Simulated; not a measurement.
# LiNbO3 (R-3c), symmetry broken, then relaxed

Method: DFT r2SCAN, scalar-relativistic, plane waves, PAW. Cutoff 500 eV, Γ-centred 6×6×6 k-points, Gaussian smearing of 0.05 eV. No spin polarisation. Energies are free energies at this smearing, counted from the undisturbed cell; pressure is positive in compression.

Reference structure (relaxed at this level):

```
Li Nb O
1.0
     2.59239    1.49672    4.56282
    -2.59239    1.49672    4.56282
     0.00000   -2.99343    4.56282
Li Nb O
2 2 6
Direct
  0.25000 0.25000 0.25000
  0.75000 0.75000 0.75000
  0.00000 0.00000 0.00000
  0.50000 0.50000 0.50000
  0.12848 0.37152 0.75000
  0.75000 0.12848 0.37152
  0.37152 0.75000 0.12848
  0.87152 0.62848 0.25000
  0.25000 0.87152 0.62848
  0.62848 0.25000 0.87152
```

The atoms are displaced (Å, in the unstrained cell):

```tsv
atom	ux	uy	uz
Li1	0.043	-0.005	-0.006
Li2	-0.047	0.015	0.002
Nb3	0.006	-0.010	0.004
Nb4	-0.006	0.017	0.001
O5	-0.015	-0.023	-0.005
O6	-0.011	-0.034	0.009
O7	-0.003	0.017	0.023
O8	0.010	0.003	-0.006
O9	0.029	0.011	0.006
O10	-0.007	0.010	-0.028
```

The atoms are then relaxed in that fixed cell.

Problem. Does the relaxation return to the undisturbed structure?

Solution. No. It ends 30.6 meV/atom below it. The disturbance itself cost 4.9 meV/atom. The final space group reads R3c (tolerance 0.05 Å) and the volume changes by 0.00 %.

Final structure:

```
Li Nb O
1.0
     2.59239    1.49672    4.56282
    -2.59239    1.49672    4.56282
     0.00000   -2.99343    4.56282
Li Nb O
2 2 6
Direct
  0.28659 0.28661 0.28668
  0.78656 0.78663 0.78664
  0.00602 0.00601 0.00602
  0.50601 0.50601 0.50602
  0.11618 0.36530 0.72587
  0.72592 0.11614 0.36530
  0.36532 0.72592 0.11613
  0.86530 0.61617 0.22590
  0.22593 0.86531 0.61612
  0.61616 0.22590 0.86531
```

The relaxation, step by step (energy from the first step):

| step | ΔE (meV/atom) | largest force component (eV/Å) | pressure (GPa) |
| --- | --- | --- | --- |
| 1 | 0.0 | 0.528 | n/a |
| 2 | -3.9 | 0.220 | n/a |
| 3 | -4.7 | 0.139 | n/a |
| 4 | -4.9 | 0.032 | n/a |
| 5 | -5.0 | 0.042 | n/a |
| 6 | -5.2 | 0.109 | n/a |
| 7 | -6.0 | 0.199 | n/a |
| 8 | -8.2 | 0.365 | n/a |
| 9 | -11.9 | 0.562 | n/a |
| 10 | -19.6 | 0.812 | n/a |
| 11 | -34.8 | 0.232 | n/a |
| 12 | -35.3 | 0.072 | n/a |
| 13 | -35.4 | 0.005 | n/a |
| 14 | -35.4 | 0.005 | n/a |

Frames along the relaxation (Å, eV/Å):

```xyz
10
Lattice="2.592 1.497 4.563 -2.592 1.497 4.563 0.000 -2.993 4.563" Properties=species:S:1:pos:R:3:forces:R:3 pbc="T T T" step=1
Li    0.043   -0.005    3.416   -0.147    0.042   -0.030
Li   -0.047    0.015   10.268    0.207   -0.105    0.005
Nb    0.006   -0.010    0.004   -0.432    0.313    0.066
Nb   -0.006    0.017    6.845    0.120   -0.465    0.004
O    -0.645   -1.520    5.699    0.055    0.076   -0.080
O     1.601    0.169    5.712    0.350    0.501   -0.528
O    -0.985    1.311    5.727   -0.258    0.006   -0.323
O     0.640    1.500    7.979    0.059    0.158    0.149
O    -1.582   -0.192    7.991   -0.448   -0.296    0.305
O     0.975   -1.284    7.957    0.493   -0.230    0.432
10
Lattice="2.592 1.497 4.563 -2.592 1.497 4.563 0.000 -2.993 4.563" Properties=species:S:1:pos:R:3:forces:R:3 pbc="T T T" step=2
Li    0.026   -0.006    3.414   -0.095    0.031    0.022
Li   -0.036    0.010   10.261    0.161   -0.069    0.003
Nb    0.001    0.004    0.011   -0.095    0.060    0.040
Nb    0.005    0.006    6.854    0.026   -0.058    0.000
O    -0.640   -1.503    5.692    0.021    0.129    0.141
O     1.609    0.183    5.696   -0.007    0.207   -0.005
O    -0.981    1.297    5.712   -0.049   -0.029   -0.015
O     0.631    1.505    7.992    0.077   -0.220   -0.193
O    -1.598   -0.200    7.990   -0.055   -0.081    0.024
O     0.985   -1.296    7.978    0.015    0.029   -0.019
10
Lattice="2.592 1.497 4.563 -2.592 1.497 4.563 0.000 -2.993 4.563" Properties=species:S:1:pos:R:3:forces:R:3 pbc="T T T" step=4
Li   -0.001    0.000    3.422    0.003    0.003    0.018
Li    0.000    0.001   10.270    0.000   -0.001    0.010
Nb   -0.003    0.006    0.009    0.007    0.001    0.031
Nb    0.003    0.005    6.853    0.004    0.032    0.031
O    -0.629   -1.497    5.699   -0.010   -0.026   -0.009
O     1.611    0.201    5.700    0.003   -0.002   -0.004
O    -0.980    1.291    5.699   -0.014    0.010   -0.008
O     0.630    1.494    7.983   -0.003    0.000   -0.027
O    -1.611   -0.205    7.983    0.000   -0.001   -0.028
O     0.980   -1.296    7.982    0.010   -0.016   -0.014
10
Lattice="2.592 1.497 4.563 -2.592 1.497 4.563 0.000 -2.993 4.563" Properties=species:S:1:pos:R:3:forces:R:3 pbc="T T T" step=5
Li   -0.001    0.001    3.427    0.006    0.000    0.015
Li    0.001    0.000   10.274   -0.006    0.004    0.019
Nb   -0.003    0.006    0.008   -0.005    0.014    0.037
Nb    0.003    0.006    6.852    0.005    0.015    0.042
O    -0.630   -1.498    5.700    0.000   -0.016   -0.029
O     1.612    0.202    5.699   -0.003   -0.013   -0.018
O    -0.981    1.292    5.699    0.000   -0.001   -0.019
O     0.630    1.495    7.980   -0.005   -0.011   -0.015
O    -1.612   -0.205    7.980    0.012    0.007   -0.019
O     0.982   -1.297    7.979   -0.004    0.000   -0.013
10
Lattice="2.592 1.497 4.563 -2.592 1.497 4.563 0.000 -2.993 4.563" Properties=species:S:1:pos:R:3:forces:R:3 pbc="T T T" step=7
Li   -0.003    0.009    3.508    0.022   -0.024    0.036
Li    0.009   -0.005   10.382   -0.045    0.036    0.098
Nb   -0.004    0.007   -0.002   -0.075    0.101    0.195
Nb    0.004    0.011    6.841    0.010   -0.085    0.199
O    -0.635   -1.502    5.686    0.070    0.015   -0.195
O     1.608    0.199    5.675   -0.024   -0.069   -0.123
O    -0.981    1.293    5.675    0.079   -0.063   -0.101
O     0.633    1.505    7.942   -0.011   -0.058   -0.003
O    -1.625   -0.211    7.942    0.069    0.043   -0.017
O     0.993   -1.306    7.949   -0.095    0.104   -0.088
10
Lattice="2.592 1.497 4.563 -2.592 1.497 4.563 0.000 -2.993 4.563" Properties=species:S:1:pos:R:3:forces:R:3 pbc="T T T" step=8
Li   -0.005    0.014    3.586    0.036   -0.038    0.050
Li    0.016   -0.009   10.489   -0.074    0.058    0.139
Nb   -0.004    0.009   -0.011   -0.126    0.164    0.364
Nb    0.005    0.016    6.831    0.011   -0.161    0.331
O    -0.639   -1.503    5.670    0.121    0.021   -0.332
O     1.604    0.196    5.650   -0.035   -0.101   -0.204
O    -0.978    1.293    5.650    0.127   -0.104   -0.170
O     0.635    1.514    7.907   -0.014   -0.091   -0.001
O    -1.637   -0.216    7.908    0.123    0.074   -0.025
O     1.004   -1.315    7.919   -0.168    0.178   -0.154
10
Lattice="2.592 1.497 4.563 -2.592 1.497 4.563 0.000 -2.993 4.563" Properties=species:S:1:pos:R:3:forces:R:3 pbc="T T T" step=10
Li    0.000    0.021    3.856    0.021   -0.023   -0.059
Li    0.020   -0.005   10.805   -0.068    0.045   -0.161
Nb   -0.012    0.020   -0.016   -0.042    0.098    0.812
Nb    0.010    0.021    6.818   -0.006   -0.110    0.810
O    -0.647   -1.477    5.577    0.104   -0.179   -0.412
O     1.573    0.175    5.552    0.123    0.045   -0.293
O    -0.952    1.273    5.556   -0.091   -0.019   -0.266
O     0.639    1.539    7.814   -0.023   -0.242   -0.080
O    -1.662   -0.234    7.815    0.297    0.131   -0.107
O     1.032   -1.333    7.822   -0.316    0.255   -0.245
10
Lattice="2.592 1.497 4.563 -2.592 1.497 4.563 0.000 -2.993 4.563" Properties=species:S:1:pos:R:3:forces:R:3 pbc="T T T" step=11
Li    0.000    0.003    3.914    0.000   -0.006    0.034
Li    0.002   -0.001   10.766   -0.006    0.004    0.019
Nb   -0.001    0.001    0.093    0.009   -0.010   -0.218
Nb    0.001    0.000    6.937   -0.007    0.000   -0.232
O    -0.637   -1.454    5.509   -0.107    0.119    0.062
O     1.575    0.176    5.507   -0.040   -0.154    0.064
O    -0.941    1.276    5.507    0.155    0.040    0.067
O     0.636    1.540    7.788    0.109    0.118    0.069
O    -1.651   -0.221    7.789   -0.155    0.042    0.069
O     1.017   -1.321    7.788    0.043   -0.154    0.065
10
Lattice="2.592 1.497 4.563 -2.592 1.497 4.563 0.000 -2.993 4.563" Properties=species:S:1:pos:R:3:forces:R:3 pbc="T T T" step=13
Li    0.000    0.000    3.923    0.000    0.001   -0.001
Li    0.000    0.000   10.768    0.001    0.000   -0.001
Nb    0.000    0.000    0.082    0.000    0.000    0.001
Nb    0.000    0.000    6.927    0.001    0.000    0.002
O    -0.646   -1.452    5.509    0.001    0.004    0.000
O     1.581    0.167    5.509   -0.005   -0.001    0.000
O    -0.935    1.286    5.509    0.004   -0.004    0.000
O     0.646    1.541    7.790   -0.001    0.005    0.000
O    -1.658   -0.211    7.790   -0.004   -0.004    0.000
O     1.012   -1.330    7.790    0.004    0.000   -0.001
10
Lattice="2.592 1.497 4.563 -2.592 1.497 4.563 0.000 -2.993 4.563" Properties=species:S:1:pos:R:3:forces:R:3 pbc="T T T" step=14
Li    0.000    0.000    3.923    0.000    0.001   -0.001
Li    0.000    0.000   10.768    0.001    0.000   -0.001
Nb    0.000    0.000    0.082    0.000    0.000    0.001
Nb    0.000    0.000    6.927    0.001    0.000    0.002
O    -0.646   -1.452    5.509    0.001    0.004    0.000
O     1.581    0.167    5.509   -0.005   -0.001    0.000
O    -0.935    1.286    5.509    0.004   -0.004    0.000
O     0.646    1.541    7.790   -0.001    0.005    0.000
O    -1.658   -0.211    7.790   -0.004   -0.004    0.000
O     1.012   -1.330    7.790    0.004    0.000   -0.001
```

Cost: 3 runs of about 36 core-minutes in all, on Arm Neoverse V1 (shared hosts).